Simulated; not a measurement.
Input for the program (plane-wave DFT, PAW):

```yaml
crystal:
  lattice:
    - [6.2188310403, 0.0, 0.0]
    - [0.0, 4.9787845624, 0.0]
    - [0.0, 0.0, 24.9604766065]
  atoms:
    - { symbol: Al, position: [0.5, 0.9984424904, 0.3205067005] }
    - { symbol: Al, position: [0.0, 0.9984424904, 0.3205067005] }
    - { symbol: "N", position: [0.5, 0.6165575096, 0.3205067005] }
    - { symbol: "N", position: [0.0, 0.6165575096, 0.3205067005] }
    - { symbol: Al, position: [0.75, 0.4984424904, 0.3564679908] }
    - { symbol: Al, position: [0.25, 0.4984424904, 0.3564679908] }
    - { symbol: "N", position: [0.75, 0.1165575096, 0.3564679908] }
    - { symbol: "N", position: [0.25, 0.1165575096, 0.3564679908] }
    - { symbol: Al, position: [0.75, 0.9984424904, 0.4283905713] }
    - { symbol: Al, position: [0.25, 0.9984424904, 0.4283905713] }
    - { symbol: "N", position: [0.75, 0.6165575096, 0.4283905713] }
    - { symbol: "N", position: [0.25, 0.6165575096, 0.4283905713] }
    - { symbol: Al, position: [0.0, 0.4965143227, 0.4624115724] }
    - { symbol: Al, position: [0.5, 0.4965143227, 0.4624115724] }
    - { symbol: "N", position: [0.0, 0.1162351727, 0.4633064144] }
    - { symbol: "N", position: [0.5, 0.1162351727, 0.4633064144] }
    - { symbol: Al, position: [0.0, 1.0043883611, 0.538951255] }
    - { symbol: Al, position: [0.5, 1.0043883611, 0.538951255] }
    - { symbol: "N", position: [0.0, 0.6226809138, 0.5363371511] }
    - { symbol: "N", position: [0.5, 0.6226809138, 0.5363371511] }
    - { symbol: Al, position: [0.25, 0.4727364244, 0.5617557244] }
    - { symbol: Al, position: [0.75, 0.4727364244, 0.5617557244] }
    - { symbol: "N", position: [0.25, 0.1199543021, 0.5703394544] }
    - { symbol: "N", position: [0.75, 0.1199543021, 0.5703394544] }
    - { symbol: O, position: [0.8930325503, 0.8364252545, 0.6828052556] }
    - { symbol: O, position: [0.875, 1.0621713316, 0.6556743635] }
    - { symbol: H, position: [1.0003104691, 0.7292936005, 0.6626453842] }
    - { symbol: H, position: [0.9632234165, 1.1936618392, 0.6758342349] }
basis:
  ecutwfc: 420
kpoints:
  mp_grid: { grid: [3, 3, 1] }
hamiltonian:
  xc: pbe
  dispersion: d3bj
scf:
  occupations: { method: gaussian, width: 0.05 }
output:
  forces: true
  eigenvalues: true
  write_density: true
  write_potential: true
  elf: true
  volumetric_format: npy
relax:
  adjacent_minimum: "off"
  f_tol: 0.04
  max_steps: 100
  constraints: [{ sites: [0, 1, 2, 3, 4, 5, 6, 7, 8, 9, 10, 11] }]
efield:
  axis: 3
  dipole_correction: true
  ramp_width: 0.04
```

Run as
```bash
dft run input.yaml --threads 2 --pin off --max-ram 6144MiB --backend cpu --events-out ev --progress --plain --runs-dir out
```

Computed with DFT PBE+D3(BJ), scalar-relativistic, plane waves, PAW.

Abridged output (final results; tables in files aren't shown):

```
WARN: The output density's exchange-correlation potential varies sharply where the density is thin. Do not read a vacuum level from v_tot or v_xc, or from such a field of the output density. On a cell that repeats whose density bears no net charge and no dipole along the vacuum's axis use v_es (v_loc + v_h of the components); under efield.dipole_correction with no amplitude use v_es + v_field, which holds any external_charges[].barrier, or the levels of the report's work_function block, which leave it out; under a non-zero efield.amplitude the vacuum is tilted and has no level; on a cell that repeats and bears such a dipole with no correction it is tilted too, and efield.dipole_correction wi ...
SCF converged after 6 iterations
Free energy (F): -12253.391637 eV
Harris-Foulkes:  -12253.391637 eV  (|F-HF|=6.11e-9)
Internal energy: -12253.391637 eV  (E = F + TS)
E sigma→0 (E₀):  -12253.391637 eV
Fermi energy:    -0.196949 eV
Dipole field:    D = -0.047458 V/Å  (p = -0.202692 e·Å, saw-weighted, corrected)
Work function:   Φ+ = 5.3966 eV   Φ− = 4.2121 eV
Levels:          The Fermi level and band energies are counted from a zero that moves with the ramp; work functions are not
--- Per-component energies (eV) ---
  E_band       = -773.157989
  E_kinetic    = 2268.644717
  E_local      = -63032.139056  (includes V_loc(G=0)·N_el)
  E_nonlocal   = 764.888294
  E_hartree    = 30536.272692
  E_xc         = -1378.095716
  E_vxc        = -1494.182158  (∫ρ·V_xc dr)
  E_paw        = -7456.279487  (= ΣΔE_a)
  E_vpaw       = -348.790990  (= ΣTr[D̂ρ^β])
  E_aug_tail   = 0.003596  (compensation charges beyond the density's cutoff)
  E_efield     = 0.004810  (sawtooth field / dipole correction)
  E_vefield    = -4.125247  (∫n·V_field dr)
  E_ewald      = 26048.475771
  E_disp       = -5.167258  (pairwise vdW)
  E_smearing   =  0.000000  (= −TS)
--- Forces (eV/Å), atoms counted from 1 ---
  atom   1  Al    -0.00549037    -1.84750816     1.81930580
  atom   2  Al     0.00569346    -1.83184640     1.87484617
  atom   3  N      0.00195486     0.82578315     0.27400457
  atom   4  N     -0.00308699     0.79656463     0.34379144
  atom   5  Al    -0.13293040     1.07746025    -1.60906803
  atom   6  Al     0.12731597     1.07465578    -1.60413972
  atom   7  N     -0.03312333     0.32577553    -1.18694327
  atom   8  N      0.04002379     0.32623551    -1.21284402
  atom   9  Al    -0.18392586    -0.37008824     0.24271667
  atom  10  Al     0.24915433    -0.42858763     0.23143210
  atom  11  N     -0.53908866     0.02925355     0.43232188
  atom  12  N      0.47663573     0.03373930     0.39747079
  atom  13  Al     0.00056060     0.00067883     0.00123468
  atom  14  Al    -0.00045409    -0.00110719    -0.00004218
  atom  15  N     -0.00072251     0.00031343    -0.00126789
  atom  16  N     -0.00137249    -0.00115924     0.00063118
  atom  17  Al     0.00064505     0.00065325    -0.00284714
  atom  18  Al     0.00236857    -0.00071532     0.00368565
  atom  19  N      0.00435864     0.00010365    -0.00176012
  atom  20  N      0.00238483    -0.00259536    -0.00304859
  atom  21  Al     0.00177041    -0.00344537    -0.00391080
  atom  22  Al     0.00030957    -0.00540942    -0.00313190
  atom  23  N      0.00206017    -0.00176656     0.00698659
  atom  24  N      0.00009689     0.00229685    -0.00112764
  atom  25  O      0.00081639     0.00868039    -0.00268989
  atom  26  O     -0.00132214    -0.02015093     0.01016363
  atom  27  H     -0.00012052    -0.00248269    -0.01156873
  atom  28  H     -0.01465924     0.01474388     0.00578906
--- Band table (eV; the first three rows and the last of 5) ---
  k-point 0: bands = ["-23.0894", "-17.4448", "-16.6211", "-16.1519", "-15.4288", "-15.0554", "-14.8733", "-14.8105", "-14.3839", "-14.1720", "-14.1125", "-13.6906", "-13.2143", "-12.9399", "-8.9293", "-7.8474", "-7.3136", "-7.1070", "-6.7400", "-6.6345", "-6.3066", "-6.2649", "-6.0168", "-5.7854", "-5.7154", "-5.4840", "-5.2021", "-5.0761", "-4.9934", "-4.9261", "-4.7513", "-4.5123", "-4.3233", "-4.1295", "-3.9497", "-3.5422", "-3.3371", "-3.2357", "-3.2128", "-3.1203", "-3.0908", "-2.8149", "-2.7542", "-2.6924", "-2.6064", "-2.4859", "-2.4075", "-2.1465", "-2.1223", "-1.8180", "-1.7829", "-1.6441", "-1.2459", "-1.1403", "-0.9871", "0.5818", "1.9069", "1.9888", "2.9154", "3.8272", "4.0204", ...
  k-point 1: bands = ["-23.0857", "-17.4279", "-16.3131", "-15.9477", "-15.4294", "-14.9393", "-14.9040", "-14.8136", "-14.6672", "-14.3011", "-14.2858", "-13.8684", "-13.4598", "-12.8894", "-8.9055", "-7.8442", "-7.3649", "-7.0218", "-6.9055", "-6.7276", "-6.6591", "-6.5008", "-6.3054", "-6.2147", "-5.9209", "-5.8277", "-5.6806", "-5.1828", "-4.5133", "-4.1785", "-4.0512", "-3.8771", "-3.6537", "-3.5955", "-3.5461", "-3.3385", "-3.3041", "-3.2737", "-3.1771", "-3.0005", "-2.9362", "-2.6615", "-2.6067", "-2.5871", "-2.4638", "-2.4577", "-2.4133", "-2.3648", "-2.3034", "-2.2233", "-2.0091", "-1.6685", "-1.3110", "-1.1219", "-0.9768", "0.8594", "1.8439", "1.8893", "3.7048", "3.7749", "3.8804", ...
  k-point 2: bands = ["-23.0886", "-17.4618", "-16.4137", "-16.0315", "-15.6072", "-15.3416", "-15.0004", "-14.6741", "-14.3674", "-14.2670", "-14.1108", "-13.6458", "-13.1342", "-12.9888", "-8.9070", "-7.8002", "-7.1149", "-6.8604", "-6.5127", "-6.2111", "-6.1240", "-6.0686", "-5.9822", "-5.8336", "-5.5481", "-5.3359", "-5.2451", "-5.1175", "-4.9234", "-4.8883", "-4.6779", "-4.6192", "-4.3350", "-4.2779", "-4.1408", "-3.9268", "-3.7034", "-3.6507", "-3.4269", "-3.3113", "-3.0949", "-2.9259", "-2.8551", "-2.6988", "-2.6203", "-2.4734", "-2.4097", "-2.2643", "-2.2258", "-2.1967", "-1.8566", "-1.7520", "-1.6000", "-1.2049", "-1.1204", "0.9720", "1.5570", "1.6001", "3.8252", "4.0046", "4.2873", ...
  k-point 4: bands = ["-23.0850", "-17.4394", "-16.1830", "-15.8091", "-15.3427", "-15.2568", "-14.9000", "-14.7854", "-14.6811", "-14.4541", "-14.4003", "-13.8642", "-13.3281", "-13.0410", "-8.8848", "-7.8129", "-7.2303", "-6.6743", "-6.5773", "-6.4632", "-6.3317", "-6.1793", "-6.0723", "-5.9871", "-5.8245", "-5.6330", "-5.4042", "-5.1313", "-4.8780", "-4.7033", "-4.2530", "-4.1256", "-4.0658", "-3.9104", "-3.8113", "-3.6623", "-3.5201", "-3.4326", "-3.3350", "-3.2250", "-3.0019", "-2.8948", "-2.7071", "-2.6338", "-2.5367", "-2.4607", "-2.3998", "-2.2909", "-2.2424", "-2.1927", "-2.1476", "-1.8133", "-1.6232", "-1.1207", "-1.0063", "1.0667", "1.5218", "1.6364", "4.1976", "4.3700", "4.4880", ...
--- Relaxed structure (39 steps of the walk, 38 accepted, 0 SCFs on fresh bases) ---
  F+E_penalty+E_count = -12253.39163660 eV   max|allowed force component| = 2.015e-2 eV/Å
  atoms:
    - { symbol: Al, position: [0.5, 0.9984424904, 0.3205067005] }
    - { symbol: Al, position: [0.0, 0.9984424904, 0.3205067005] }
    - { symbol: N, position: [0.5, 0.6165575096, 0.3205067005] }
    - { symbol: N, position: [0.0, 0.6165575096, 0.3205067005] }
    - { symbol: Al, position: [0.75, 0.49844249, 0.35646799] }
    - { symbol: Al, position: [0.25, 0.49844249, 0.35646799] }
    - { symbol: N, position: [0.75, 0.1165575096, 0.35646799] }
    - { symbol: N, position: [0.25, 0.1165575096, 0.35646799] }
    - { symbol: Al, position: [0.75, 0.9984424904, 0.4283905713] }
    - { symbol: Al, position: [0.25, 0.9984424904, 0.4283905713] }
    - { symbol: N, position: [0.75, 0.6165575096, 0.4283905713] }
    - { symbol: N, position: [0.25, 0.6165575096, 0.4283905713] }
    - { symbol: Al, position: [-2.61356975e-5, 0.49853062, 0.46178779] }
    - { symbol: Al, position: [0.49934856, 0.50186670, 0.46578237] }
    - { symbol: N, position: [0.00093972, 0.11899270, 0.46243947] }
    - { symbol: N, position: [0.49973776, 0.11656456, 0.46535933] }
    - { symbol: Al, position: [-0.00486519, 1.00070567, 0.53440360] }
    - { symbol: Al, position: [0.51050015, 1.00234124, 0.53934942] }
    - { symbol: N, position: [-0.00305354, 0.62053191, 0.53142837] }
    - { symbol: N, position: [0.49741989, 0.61827525, 0.54178131] }
    - { symbol: Al, position: [0.23034511, 0.50741361, 0.57188512] }
    - { symbol: Al, position: [0.76115449, 0.48424111, 0.57003522] }
    - { symbol: N, position: [0.24894845, 0.12688010, 0.57045989] }
    - { symbol: N, position: [0.75926115, 0.11634714, 0.57316089] }
    - { symbol: O, position: [1.11277137, 0.62589616, 0.63680028] }
    - { symbol: O, position: [0.87418027, 0.66825782, 0.63357789] }
    - { symbol: H, position: [1.23544482, 1.05445458, 0.60898144] }
    - { symbol: H, position: [0.85014784, 0.86640911, 0.62161993] }
```

The relaxation met its thresholds.

It took 18 min on 2 threads of Arm Neoverse V1, on a shared host, peak memory 1.3 GiB.